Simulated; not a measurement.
A plane-wave DFT run (scalar-relativistic PAW potentials unless the input names others): input and command.

```yaml
crystal:
  lattice:
    - [3.0949744693, 1.56536e-05, -0.0129548217]
    - [-1.5474736782, 2.6803343413, 0.0129548217]
    - [-1.5569303027, 0.8988941294, 2.2486947521]
  atoms:
    - { symbol: Au, position: [0.0, 0.0, 0.0] }
basis:
  ecutwfc: 420
  ecutrho_ratio: 2
kpoints:
  mp_grid: { grid: [12, 12, 15] }
hamiltonian:
  xc: pbe
scf:
  occupations: { method: gaussian, width: 0.1 }
  max_iter: 75
output:
  forces: true
  eigenvalues: true
  stress: true
```

```bash
dft run input.yaml --threads 8 --pin off --max-ram 20480MiB --backend cpu --events-out ev --progress --plain --runs-dir out
```

Abridged log:
```
Pseudopotentials: kind: paw
Pseudopotential: Au, paw, valence charge 19, recommended cutoff 420 eV (normal)
Functional definition: PBE
Crystal: 1 atom, lattice volume = 18.582 Å³
Basis set: ecut = 420 eV, 357 PW (Γ), exchange–correlation on 36×36×32 points (8 copies of the dense FFT grid, shifted against one another)
Bands: 14, of which v1, the nominal top of the filled ones, is band 10 counted from 1 (9 counted from 0)
Symmetry: 4 space group operations
Space group: C2/m (ITA 12), of the structure as read, at distance tolerance 2.6e-5 Å
k-points: 589 of 2160
Initial density: superposition of atomic densities (neutral atoms: chi_scale 0, normalization atom), corrected by the library's trained network
Initial wavefunctions: pseudopotential atomic-orbital guess
Functional: x = pbe(κ = 0.804, μ = 0.21951497), c = pbe(β = 0.06672455)
SCF iter   1: F=—  HF=-13149.306847 eV  |F-HF|=—  |Δ(HF+E_count)|=         —  Δρ=1.41e-3  dr2=8.15e-5  ethr=1.77e-3  ⟨swp⟩=4.7  Hψ=41464  notcnv=0
SCF iter   2: F=—  HF=-13149.307244 eV  |F-HF|=—  |Δ(HF+E_count)|=   3.97e-4  Δρ=8.07e-4  dr2=2.97e-5  ethr=4.29e-7  ⟨swp⟩=2.4  Hψ=18388  notcnv=0
SCF iter   3: F=—  HF=-13149.307325 eV  |F-HF|=—  |Δ(HF+E_count)|=   8.10e-5  Δρ=5.39e-5  dr2=2.78e-7  ethr=1.56e-7  ⟨swp⟩=2.0  Hψ=11258  notcnv=0
SCF iter   4: F=-13149.307325 eV  HF=-13149.307325 eV  |F-HF|=5.04e-8  |Δ(HF+E_count)|=   1.91e-8  Δρ=2.29e-5  dr2=7.04e-8  ethr=1.46e-9  ⟨swp⟩=2.3  Hψ=12639  notcnv=0
SCF iter   5: F=-13149.307325 eV  HF=-13149.307325 eV  |F-HF|=8.19e-11  |Δ(HF+E_count)|=   1.40e-8  Δρ=5.43e-6  dr2=2.87e-9  ethr=3.70e-10  ⟨swp⟩=2.0  Hψ=11151  notcnv=0
SCF iter   6: F=-13149.307325 eV  HF=-13149.307325 eV  |F-HF|=3.64e-11  |Δ(HF+E_count)|=  7.82e-10  Δρ=2.05e-6  dr2=4.22e-10  ethr=1.51e-11  ⟨swp⟩=2.3  Hψ=25817  notcnv=0
SCF 1 converged in 6 iterations: F = -13149.307325 eV  dr2 = 4.22e-10
SCF converged after 6 iterations
Free energy (F): -13149.307325 eV
Harris-Foulkes:  -13149.307325 eV  (|F-HF|=3.64e-11)
Internal energy: -13149.306156 eV  (E = F + TS)
E sigma→0 (E₀):  -13149.306740 eV
Entropy (-TS):   -0.001169 eV (-1.169 meV/atom)
Fermi energy:    18.364637 eV
--- Forces (eV/Å), atoms counted from 1 ---
  atom   1  Au     0.00000000     0.00000000     0.00000000
--- Stress (GPa, compression-positive) ---
       -3.860354      -0.096214      -0.045492
       -0.096214      -3.971451       0.026265
       -0.045492       0.026265       0.110657
  P = ⅓ Tr σ = -2.5737 GPa (-25.737 kbar)
```

What should be changed?

The fault is a density cutoff too low for products of the waves, which reach up to 4 times the waves' cutoff (basis.ecutrho_ratio: not typed → 2, the first being the value of the sound run). Setting it back cures it. The log, from which this was withheld above, says: «Warning: basis.ecutrho_ratio = 2 (ecutrho = 840 eV) is below the records' recommended 1680 eV» «settings of this run that can trade accuracy for cost: basis.ecutrho_ratio < 4. Do not mix this run's numbers with those of runs without the same settings; the input reference describes each key» The run converged all the same, with an energy at zero smearing 1.48 meV/atom below the reference's, pressure -2.57 GPa, largest force 0.000 eV/Å, no gap on the mesh, so convergence alone doesn't show that an input is right. A reference run from the same start on usual settings converged with pressure -2.65 GPa, largest force 0.000 eV/Å, no gap on the mesh.

The run took 3.1 s on 8 threads of AMD EPYC (Zen 3), with other jobs on the host, peak memory 0.5 GiB.